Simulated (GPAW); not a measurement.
Crystal: SnSeS.

```
CELL_PARAMETERS angstrom
3.76020 0.00000 0.00000
-1.88010 3.25643 0.00000
0.00000 0.00000 6.36403
ATOMIC_POSITIONS crystal
Sn 0.33333 0.66667 0.00765
Se 0.00000 0.00000 0.75771
S 0.66667 0.33333 0.23464
```

The cell comes from a database or a generator and needn't be the stable form of this composition.

Base run:

* Program: GPAW 26.7.0
* Functional: PBEsol
* Potentials or basis: PAW data sets generated in the run's folder for this functional
* Cutoff: 600 eV
* Basis: pw
* k mesh: 7 × 7 × 4
* Occupations: fermi-dirac, width 0.05 eV
* Spin: no spin polarisation

Its results: band gap on the k mesh 0.99 eV, indirect (least direct gap 1.32 eV); pressure -0.9 GPa; largest force 0.025 eV/Å.

The run is repeated on the same cell with these changes: functional from PBEsol to LDA; potentials or basis from PAW data sets generated in the run's folder for this functional to the program's PAW data sets (release 1.2.1) made for this functional. What comes out?

Band gap on the k mesh 0.91 eV, indirect (least direct gap 1.18 eV); pressure -2.5 GPa; largest force 0.118 eV/Å.

Caveats: spin-orbit coupling is left out, which moves the levels of the heavy elements; this functional lacks dispersion, which binds the layers, so the pressure and a relaxed spacing across them are unreliable (some runs).

A k mesh can miss the band edges.

Not every run made on this cell is shown here.

Wall times with 3 atoms in the input: PBEsol band structure, 2.4 min; LDA band structure, 2.4 min. They ran on one thread of Arm Neoverse V1. This isn't a like-for-like benchmark. The hosts were shared with other jobs.
